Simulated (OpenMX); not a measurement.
CrSBr under changes of volume

One of the cells (23.554 Å³/atom); the others are scaled copies at fixed shape and fractional positions:

```
CELL_PARAMETERS angstrom
3.54046 0.00000 0.00000
0.00000 4.75547 0.00000
0.00000 0.00000 8.39404
ATOMIC_POSITIONS crystal
Br 0.50000 0.50000 0.33404
Br 0.00000 0.00000 0.66596
Cr 0.00000 0.50000 0.12126
Cr 0.50000 0.00000 0.87874
S 0.00000 0.00000 0.07050
S 0.50000 0.50000 0.92950
```

The cell is a database's computed one.

```yaml
Program: OpenMX 3.8.5
Functional: LDA
Potentials_or_basis: OpenMX 2013 LDA set, Br7.0-s3p2d2, Cr6.0-s3p2d2, S7.0-s2p2d1f1, fixed grid of 42 × 56 × 100 points
k_mesh: 9 × 7 × 3
Occupations: fermi-dirac, width 0.05 eV
Spin: collinear spin, ferromagnetic start
Starting_moments: "[0.0, 0.0, 3.0, 3.0, 0.0, 0.0] μB"
```

```csv
volume (Å³/atom),energy over the lowest point (meV/atom),largest force (eV/Å)
22.141,0.00,0.266
22.612,2.80,0.153
23.083,9.99,0.279
23.554,?,?
24.026,35.62,0.503
24.497,53.23,0.602
24.968,73.60,0.692
```

Task: What does the run at 23.554 Å³/atom give?

Result: Energy over the lowest point 21.07 meV/atom; largest force 0.394 eV/Å.

Worked out: A Birch-Murnaghan fit of order 3 (a polynomial in V^(-2/3)) to the other rows has its minimum at 22.10 Å³/atom, just outside them, with B0 = V·E''(V) = 79 GPa and B' = 4.5 at fixed shape and positions, which overstates the stiffness. It gives 21.05 meV/atom at 23.554 Å³/atom, against the run's 21.07.

Energies are extrapolated to zero smearing.

Caveats: the basis of atomic orbitals isn't converged, which shifts pressures, moduli and gaps; only a ferromagnetic start was run, and an antiferromagnetic order may lie lower in energy.

Cost: 7 timed runs behind this (LDA single point; inputs of 6 atoms) took 5.7 to 7 min of wall time each (median 6.5 min), on one thread of Arm Neoverse V2. Launch command: `openmx CrSBr.dat -nt 1 > CrSBr.std`. The hosts were shared with other jobs.
